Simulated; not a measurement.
Input and command of a calculation (plane waves; scalar-relativistic PAW potentials unless the input names others):

```yaml
crystal:
  lattice:
    - [4.0938969205, 0.0, 0.0]
    - [0.0, 4.3098346145, 0.0]
    - [0.0, 0.0, 4.3098346145]
  atoms:
    - { symbol: ba, position: [0.0, 0.0, 0.0] }
    - { symbol: Cd, position: [0.5, 0.5, 0.5] }
basis:
  ecutwfc: 420
kpoints:
  mp_grid: { grid: [10, 10, 10] }
hamiltonian:
  xc: pbe
scf:
  occupations: { method: gaussian, width: 0.1 }
  max_iter: 75
output:
  forces: true
  eigenvalues: true
  stress: true
```

```bash
dft run input.yaml --threads 1 --pin off --max-ram 1331MiB --backend cpu --events-out ev --progress --plain --runs-dir out
```

Task: What is wrong with this input?

Result: The program refuses it, because of an unknown element (crystal.atoms[0].symbol: "Ba" → "ba"). With the sound run's settings it is accepted.

Abridged log:
```
Error: YAML parse error: error: line 7 column 17: `ba` is not an element symbol (H … Og, case-exact)
 --> <input>:7:17
  |
5 |     - [0.0, 0.0, 4.3098346145]
6 |   atoms:
7 |     - { symbol: ba, position: [0.0, 0.0, 0.0] }
  |                 ^ `ba` is not an element symbol (H … Og, case-exact)
8 |     - { symbol: Cd, position: [0.5, 0.5, 0.5] }
9 | basis:
  |
```